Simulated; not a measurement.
Crystal: SiC (Moissanite).

```
Si C
1.0
     3.07600    0.00000    0.00000
    -1.53800    2.66389    0.00000
     0.00000    0.00000    5.04800
Si C
2 2
Direct
  0.66667 0.33333 0.50000
  0.33333 0.66667 0.00000
  0.66667 0.33333 0.88500
  0.33333 0.66667 0.38500
```

Base run:

| Item | Value |
| --- | --- |
| Program | unnamed code |
| Functional | LDA |
| Potentials or basis | all-electron LAPW, scalar-relativistic |
| Cutoff | 327 eV (chosen from the basis error) |
| Basis error allowed | 0.002 eV/atom |
| k mesh | 10 × 10 × 5 |
| Occupations | fermi-dirac, width 0.05 eV |
| Spin | no spin polarisation |

Its results: band gap on the k mesh 2.37 eV, indirect (least direct gap 3.98 eV); pressure -4.0 GPa; largest force 0.733 eV/Å.

Question: The run is repeated on the same cell with these changes: functional from LDA to r2SCAN. What comes out?

Answer: Band gap on the k mesh 2.86 eV, indirect (least direct gap 4.59 eV); pressure 0.2 GPa; largest force 0.767 eV/Å.

r2SCAN gives the wider gap, since meta-GGAs in the generalised Kohn-Sham scheme recover part of the derivative discontinuity.

Caveats: the mesh misses the band edges, which the band path finds closer together.

Wall times with 4 atoms in the input: LDA band structure, 14 s; r2SCAN band structure, 16 s. They ran on 2 threads of Arm Neoverse V1. Each time covers all that its run computed. The hosts were shared, so the times are rough. The program was a development build.
